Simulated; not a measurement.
VP$_{2}$ (space group C2/m) relaxed with several functionals (plane waves to 420 eV, scalar-relativistic PAW, no spin-orbit coupling, symmetry kept). The database cell has 13.63 Å³/atom; its temperature or method isn't stated, so the comparison with it is no error of the functional. No moments.

```tsv
functional	conventional cell	V (Å³/atom)	against the database cell (%)	gap on mesh (eV)	largest moment (μB)
PBE	a = 8.456 Å, b = 3.107 Å, c = 7.172 Å, α = 90.00°, β = 119.19°, γ = 90.00°	13.71	0.6	0.00	0.00
PBEsol	a = 8.378 Å, b = 3.063 Å, c = 7.093 Å, α = 90.00°, β = 119.17°, γ = 90.00°	13.25	-2.8	0.00	0.00
PBE+D3(BJ)	a = 8.355 Å, b = 3.051 Å, c = 7.071 Å, α = 90.00°, β = 119.18°, γ = 90.00°	13.11	-3.8	0.00	0.00
```

Time and hardware: 3 of the runs behind this took 71 s to 3.6 min of wall time each, on 1 to 2 threads of Intel Xeon at 2.6 GHz (Ice Lake), where recorded. Some shared hosts; development build.
